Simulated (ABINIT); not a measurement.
# CuO (Tenorite) (C2/c) in ABINIT: notebook, part 3 of 3

ABINIT 10.8.3 (patched build).

## Step 6: Single point, LDA

run.abi reads:

```
# Pseudopotentials
pp_dirpath "./"
pseudos "Cu.upf, O.upf"

# Structure
acell 2.9004842893 2.9004842893 5.1288 Angstrom
rprim
     0.8073996500    -0.5900049196     0.0000000000
     0.8073996500     0.5900049196     0.0000000000
    -0.1657361228     0.0000000000     0.9861701362
ntypat 2
znucl 29 8
natom 4
typat 1 1 2 2
xred
     0.5000000000     0.0000000000     0.5000000000
     0.0000000000     0.5000000000     0.0000000000
     0.4184000000     0.5816000000     0.7500000000
     0.5816000000     0.4184000000     0.2500000000
chkprim 0
chksymtnons 0
tolsym 1.0e-6

# Plane-wave basis
ecut 38.0

# k points
kptopt 1
ngkpt 8 8 4
nshiftk 1
shiftk 0.0 0.0 0.0

# Exchange and correlation
ixc 7

# Bands and occupations
nband 30
occopt 3
tsmear 0.05 eV

# SCF cycle
nstep 100
tolvrs 1.0e-10

# Output
iomode 3
prtwf 0
prteig 0
prtebands 0
enunit 1
prtden 1
prtvha 1
prtvclmb 1
prtpot 1
prtelf 1
```

Potentials or basis: PseudoDojo NC SR LDA v0.4.1 standard.

On the command line:

```
$ mpirun --bind-to none -np 4 abinit run.abi > log 2>&1
```

run.abo:

```text
.Version 10.8.3 of ABINIT
 Symmetries : space group C2/c (# 15); Bravais mC (1-face-center monocl.)
================================================================================
 Values of the parameters that define the memory need of the present run
     intxc =       0    ionmov =       0      iscf =       7    lmnmax =       6
     lnmax =       6     mgfft =      54  mpssoang =       3    mqgrid =    3001
     natom =       4  nloc_mem =       1    nspden =       1   nspinor =       1
    nsppol =       1      nsym =       4    n1xccc =    2501    ntypat =       2
    occopt =       3   xclevel =       1
       mpw =        3079          nfft =       55296          nkpt =          78
================================================================================
================================================================================

--------------------------------------------------------------------------------
------------- Echo of variables that govern the present computation ------------
--------------------------------------------------------------------------------
 -outvars: echo values of preprocessed input variables --------
            acell      5.4811209393E+00  5.4811209393E+00  9.6920273546E+00 Bohr
              amu      6.35460000E+01  1.59994000E+01
          chkprim           0
      chksymtnons           0
             ecut      3.80000000E+01 Hartree
           enunit           1
                       outvar_i_n : Printing only first  50 k-points.
              ixc           7
                       outvar_i_n : Printing only first  50 k-points.
         kptrlatt        8    0    0      0    8    0      0    0    4
          kptrlen      3.87681094E+01
            natom           4
            nband          30
            ngfft          32      32      54
             nkpt          78
            nstep         100
             nsym           4
           ntypat           2
                       prtocc : prtvol=0, do not print more k-points.
           occopt           3
        prtebands           0
           prteig           0
           prtelf           1
           prtpot           1
         prtvclmb           1
           prtvha           1
            prtwf           0
            rprim      8.0739965000E-01 -5.9000491960E-01  0.0000000000E+00
                       8.0739965000E-01  5.9000491960E-01  0.0000000000E+00
                      -1.6573612280E-01  0.0000000000E+00  9.8617013620E-01
          spgroup          15
           tolsym      1.00000000E-06
           tolvrs      1.00000000E-10
           tsmear      1.83746611E-03 Hartree
            typat      1  1  2  2
                       outvars : Printing only first  50 k-points.
           xangst      7.4591128670E-01 -8.5564999995E-01  2.5289346973E+00
                       1.1709250000E+00  8.5564999995E-01  0.0000000000E+00
                       1.7043294300E+00  2.7928415999E-01  3.7934020459E+00
                       2.1293431434E+00 -2.7928415999E-01  1.2644673486E+00
            xcart      1.4095680461E+00 -1.6169441595E+00  4.7789939681E+00
                       2.2127275640E+00  1.6169441595E+00  0.0000000000E+00
                       3.2207158511E+00  5.2777057368E-01  7.1684909522E+00
                       4.0238753690E+00 -5.2777057368E-01  2.3894969841E+00
             xred      5.0000000000E-01 -9.8115307744E-18  5.0000000000E-01
                      -3.1404831634E-17  5.0000000000E-01  0.0000000000E+00
                       4.1840000000E-01  5.8160000000E-01  7.5000000000E-01
                       5.8160000000E-01  4.1840000000E-01  2.5000000000E-01
            znucl       29.00000    8.00000

================================================================================

[... 110 lines left out ...]
- [ -5.47243041E-21,  -9.63632823E-03,   2.00101284E-20, ]
- [  5.47243041E-21,   9.63632823E-03,  -2.00101284E-20, ]
force_length_stats: {min:   0.00000000E+00, max:   9.63632823E-03, mean:   4.81816412E-03, }
...

 Integrated electronic density in atomic spheres:
 ------------------------------------------------
 Atom  Sphere_radius  Integrated_density
    1        2.00000         17.30304272
    2        2.00000         17.30304272
    3        2.00000          6.17069069
    4        2.00000          6.17069069
================================================================================

 ----iterations are completed or convergence reached----

 Mean square residual over all n,k,spin=   53.271E-08; max=  11.890E-04
 reduced coordinates (array xred) for    4 atoms
       0.500000000000     -0.000000000000      0.500000000000
      -0.000000000000      0.500000000000      0.000000000000
       0.418400000000      0.581600000000      0.750000000000
       0.581600000000      0.418400000000      0.250000000000
 rms dE/dt=  1.7992E-02; max dE/dt=  3.1163E-02; dE/dt below (all hartree)
    1       0.000000000000      0.000000000000      0.000000000000
    2       0.000000000000      0.000000000000      0.000000000000
    3      -0.031162809312      0.031162809312      0.000000000000
    4       0.031162809312     -0.031162809312      0.000000000000

 cartesian coordinates (angstrom) at end:
    1      0.74591128669734    -0.85564999995475     2.52893469727128
    2      1.17092500000566     0.85564999995475     0.00000000000000
    3      1.70432943004884     0.27928415998523     3.79340204590692
    4      2.12934314335716    -0.27928415998523     1.26446734863564

 cartesian forces (hartree/bohr) at end:
    1     -0.00000000000000    -0.00000000000000    -0.00000000000000
    2     -0.00000000000000    -0.00000000000000    -0.00000000000000
    3     -0.00000000000000    -0.00963632823304     0.00000000000000
    4      0.00000000000000     0.00963632823304    -0.00000000000000
 frms,max,avg= 3.9340145E-03 9.6363282E-03   0.000E+00  0.000E+00  0.000E+00 h/b

 cartesian forces (eV/Angstrom) at end:
    1     -0.00000000000000    -0.00000000000000    -0.00000000000000
    2     -0.00000000000000    -0.00000000000000    -0.00000000000000
    3     -0.00000000000000    -0.49551992095926     0.00000000000000
    4      0.00000000000000     0.49551992095926    -0.00000000000000
 frms,max,avg= 2.0229516E-01 4.9551992E-01   0.000E+00  0.000E+00  0.000E+00 e/A
 length scales=  5.481120939275  5.481120939275  9.692027354556 bohr
              =  2.900484289300  2.900484289300  5.128800000000 angstroms
 Fermi (or HOMO) energy (eV) =   6.58503   Average Vxc (eV)= -12.90070
 Eigenvalues (   eV  ) for nkpt=  78  k points:
 kpt#   1, nband= 30, wtk=  0.00391, kpt=  0.0000  0.0000  0.0000 (reduced coord)
-105.18108 -105.18040  -63.17610  -63.17540  -63.13519  -63.12551  -62.72299  -62.72145
 -13.10191  -11.69578   -1.71140    0.92560    1.34646    3.27631    3.42422    3.44105
   3.53910    3.65249    3.85151    4.02096    4.24720    4.43058    4.49227    4.99338
   6.79661    7.51193    8.26712   12.48694   14.57147   19.71060
 prteigrs : prtvol=0 or 1, do not print more k-points.

--- !EnergyTerms
iteration_state     : {dtset: 1, }
comment             : Components of total free energy in Hartree
kinetic             :  1.95772460523717E+02
hartree             :  1.34912360574749E+02
xc                  : -5.41825921709444E+01
Ewald energy        : -2.48584466339233E+02
psp_core            :  1.02471018595727E+01
local_psp           : -3.77507736417081E+02
non_local_psp       : -7.25111931534341E+01
internal            : -4.11854065122654E+02
'-kT*entropy'       : -6.58259658700940E-04
total_energy        : -4.11854723382313E+02
total_energy_eV     : -1.12071379551878E+04
band_energy         : -4.14626579843827E+01
...

 Cartesian components of stress tensor (hartree/bohr^3)
  sigma(1 1)=  7.12712361E-04  sigma(3 2)=  0.00000000E+00
  sigma(2 2)=  5.39466139E-04  sigma(3 1)= -1.24840799E-05
  sigma(3 3)=  7.71453546E-04  sigma(2 1)=  0.00000000E+00

-Cartesian components of stress tensor (GPa)         [Pressure= -1.9846E+01 GPa]
- sigma(1 1)=  2.09687216E+01  sigma(3 2)=  0.00000000E+00
- sigma(2 2)=  1.58716418E+01  sigma(3 1)= -3.67294312E-01
- sigma(3 3)=  2.26969469E+01  sigma(2 1)=  0.00000000E+00

== END DATASET(S) ==============================================================
================================================================================

 -outvars: echo values of variables after computation  --------
            acell      5.4811209393E+00  5.4811209393E+00  9.6920273546E+00 Bohr
           etotal     -4.1185472338E+02
            fcart     -0.0000000000E+00 -0.0000000000E+00 -0.0000000000E+00
                      -0.0000000000E+00 -0.0000000000E+00 -0.0000000000E+00
                      -5.4724304108E-21 -9.6363282330E-03  2.0010128435E-20
                       5.4724304108E-21  9.6363282330E-03 -2.0010128435E-20
            rprim      8.0739965000E-01 -5.9000491960E-01  0.0000000000E+00
                       8.0739965000E-01  5.9000491960E-01  0.0000000000E+00
                      -1.6573612280E-01  0.0000000000E+00  9.8617013620E-01
           strten      7.1271236126E-04  5.3946613877E-04  7.7145354630E-04
                       0.0000000000E+00 -1.2484079916E-05  0.0000000000E+00
           xangst      7.4591128670E-01 -8.5564999995E-01  2.5289346973E+00
                       1.1709250000E+00  8.5564999995E-01  0.0000000000E+00
                       1.7043294300E+00  2.7928415999E-01  3.7934020459E+00
                       2.1293431434E+00 -2.7928415999E-01  1.2644673486E+00
             xred      5.0000000000E-01 -9.8115307744E-18  5.0000000000E-01
                      -3.1404831634E-17  5.0000000000E-01  0.0000000000E+00
                       4.1840000000E-01  5.8160000000E-01  7.5000000000E-01
                       5.8160000000E-01  4.1840000000E-01  2.5000000000E-01
 Calculation completed.
```

Wall time 47 s (4 MPI ranks of Intel Xeon 6975P-C (Granite Rapids), shared host); peak memory 0.36 GiB.

What came out:

```
Free energy                                           : -11207.1380 eV
Largest force                                         : 0.496 eV/Å
Band gap on the k mesh                                : none (metal or under the smearing width)
Valence electrons inside the program's atomic spheres : Cu 17.30; O 6.17
```

Forces on the atoms (eV/Å):
```
Cu   0.000  0.000  0.000
Cu   0.000  0.000  0.000
O    0.000 -0.496  0.000
O    0.000  0.496  0.000
```

Levels at points of the mesh, in eV from the Fermi level:
```csv
k point,band 21,band 22,band 23,band 24,band 25,band 26,band 27,band 28,band 29,band 30
"(0.00, 0.00, 0.00)",-2.34,-2.15,-2.09,-1.59,0.21,0.93,1.68,5.90,7.99,13.13
"(0.50, 0.00, 0.00)",-1.98,-1.53,-1.47,-1.34,-0.03,0.23,4.67,6.16,6.80,10.93
"(0.50, 0.50, 0.00)",-2.08,-2.06,-1.67,-1.14,-0.61,1.05,3.19,6.87,8.33,9.80
"(0.00, 0.00, 0.50)",-2.17,-2.17,-1.47,-1.47,0.21,0.21,3.86,3.86,11.50,11.50
"(0.50, 0.00, 0.50)",-2.13,-2.07,-1.67,-1.53,-0.08,0.74,4.96,6.36,7.88,8.39
"(0.50, 0.50, 0.50)",-1.60,-1.60,-1.23,-1.23,-0.44,-0.44,5.06,5.06,8.80,8.80
```

Caveat: the cutoff is too short for stress, so the log's stress isn't used; the run has no spin polarisation; semilocal functionals often make such compounds metallic where correlation or magnetic order opens a gap, which also shifts bond lengths.

## Step 7: Overview

```csv
level,potentials or basis,cutoff (eV),gap on the mesh (eV),pressure (GPa),largest force (eV/Å)
LDA,PseudoDojo NC SR LDA v0.4.1 standard,1143,none,-,0.49
PBE,PseudoDojo NC SR PBE v0.4.1 standard,1143,none,-,0.29
PBEsol,PseudoDojo NC SR PBEsol v0.4.1 standard,1143,none,-4.0,0.39
PBE,unnamed-code NC PBE,1252,none,5.7,0.27
LDA,PseudoDojo NC SR LDA v0.4.1 standard,1034,none,-,0.50
```

Alike in all rows: task single point; no spin polarisation; cell as given; k mesh 8 × 8 × 4; smearing fermi-dirac 0.05 eV.

Caveats: the run has no spin polarisation; semilocal functionals often make such compounds metallic where correlation or magnetic order opens a gap, which also shifts bond lengths.

Absolute energies hang on the potentials; compare differences alone.
